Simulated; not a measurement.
Input and command of a plane-wave DFT calculation:

```yaml
crystal:
  lattice:
    - [4.3651799599, 0.0, 0.0]
    - [-2.18258998, 3.7803567373, 0.0]
    - [0.0, 0.0, 6.9137325801]
  atoms:
    - { symbol: "Y", position: [0.0, 1.0, 0.9618213927] }
    - { symbol: Cu, position: [0.3333333333, 0.6666666667, 0.3624879987] }
    - { symbol: Te, position: [0.3333333333, 0.6666666667, 0.76238872] }
    - { symbol: Te, position: [0.6666666667, 0.3333333333, 0.2699535489] }
basis:
  ecutwfc: 420
kpoints:
  mp_grid: { grid: [9, 9, 4] }
hamiltonian:
  xc: pbe
scf:
  occupations: { method: gaussian, width: 0.05 }
output:
  forces: true
  stress: true
  eigenvalues: true
```

```bash
dft run input.yaml --threads 2 --pin off --max-ram 5120MiB --backend cpu --events-out ev --progress --plain --runs-dir out
```

Processor: Intel(R) Xeon(R) 6975P-C (Granite Rapids), 2 threads, on a host shared with other jobs.

Q: Estimate time, memory and problem size.

A: About 4.2 s on 2 threads of Intel(R) Xeon(R) 6975P-C (Granite Rapids), on a shared host, peak memory 0.53 GiB. It solves 38 bands at 43 k points (the mesh reduced by the symmetry that the task leaves, which can be less than the crystal's) with about 2249 plane waves, in 8 SCF iterations.
